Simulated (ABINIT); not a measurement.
TaC:

```
CELL_PARAMETERS angstrom
0.00000 2.22300 2.22300
2.22300 0.00000 2.22300
2.22300 2.22300 0.00000
ATOMIC_POSITIONS crystal
Ta 0.00000 0.00000 0.00000
C 0.50000 0.50000 0.50000
```

Base run:

```yaml
Program: ABINIT 10.8.3 (patched build)
Functional: HCTH407
Potentials_or_basis: JTH PAW PBE v2.0
Cutoff: 544 eV
k_mesh: 10 × 10 × 10
Occupations: fermi-dirac, width 0.05 eV
Spin: no spin polarisation
```

Its results: band gap on the k mesh none (metal or under the smearing width); pressure -4.8 GPa.

Question: The run is repeated on the same cell with these changes: functional from HCTH407 to RPBE. What comes out?

Answer: Band gap on the k mesh none (metal or under the smearing width); pressure 10.8 GPa.

Caveats: the PAW data sets were made with another functional, which shifts forces and pressure a little; spin-orbit coupling is left out, which moves the levels of the heavy elements.

Wall times with 2 atoms in the input: RPBE band structure, 42 s; HCTH407 band structure, 44 s. They ran on one thread of Arm Neoverse V1. Launch command: `abinit run.abi > log 2>&1`. This isn't a like-for-like benchmark. The hosts were shared with other jobs.
